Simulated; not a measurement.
Level of theory: DFT PBE, scalar-relativistic, plane waves, PAW, and for the lanthanide a 4f-in-core norm-conserving potential. All cells share a 630 eV cutoff and Γ-centred k meshes spaced about 0.3 Å⁻¹ or finer (0.25 for metals, 2π included). No spin polarisation in the final relaxations.

Temperature and zero-point effects are left out. All come from trial cells, and lower structures may exist.

Question: These unrelaxed guesses for DyZn are each relaxed within their symmetry. Order them by the energy at which they end, lowest first.
A.

Space group P6_3/mmc (No. 194). a = 4.077 Å, b = 4.077 Å, c = 6.661 Å, α = 90.00°, β = 90.00°, γ = 120.00°
```tsv
atom	site	symmetry	x	y	z
Dy	2d	-6m2	0.3333	0.6667	0.7500
Zn	2b	-6m2	0.0000	0.0000	0.2500
```

B.

Space group R-3m:H (No. 166). a = 3.346 Å, b = 3.346 Å, c = 12.211 Å, α = 90.00°, β = 90.00°, γ = 120.00°
```csv
atom,site,symmetry,x,y,z
Dy,3b,-3m,0.3333,0.6667,0.1667
Zn,3a,-3m,0.0000,0.0000,0.0000
```

C.

Space group Pm-3m (No. 221). a = 3.438 Å, b = 3.438 Å, c = 3.438 Å, α = 90.00°, β = 90.00°, γ = 90.00°
| atom | site | symmetry | x | y | z |
| --- | --- | --- | --- | --- | --- |
| Dy | 1b | m-3m | 0.5000 | 0.5000 | 0.5000 |
| Zn | 1a | m-3m | 0.0000 | 0.0000 | 0.0000 |

Answer: C (ends in Pm-3m, caesium chloride type, 0 meV/atom), B (ends in R-3m, CuPt (L1_1) type, 217 meV/atom), A (ends in P6_3/mmc, 249 meV/atom).

With atoms moved at random, Pm-3m came back. Without a clear test, and held by symmetry: R-3m and P6_3/mmc. The Pm-3m cell has the structure into which a cell as deposited in COD relaxes. Some types were kept out of the candidates beforehand, so the set may lack a known form.

The lanthanide is trivalent by construction, without f bands, f moments or other valences.

Cost: 8 of the runs behind this (PBE cell relaxation; inputs of 2 to 4 atoms) needed 8.3 s to 2.6 min of wall time each (median 62 s), on one thread of Arm Neoverse V1. Launch command: `dft run input.yaml --threads 1 --pin off --max-ram 2816MiB --backend cpu --events-out ev --progress --plain --runs-dir out`. The hosts were shared, and the program was a development build.
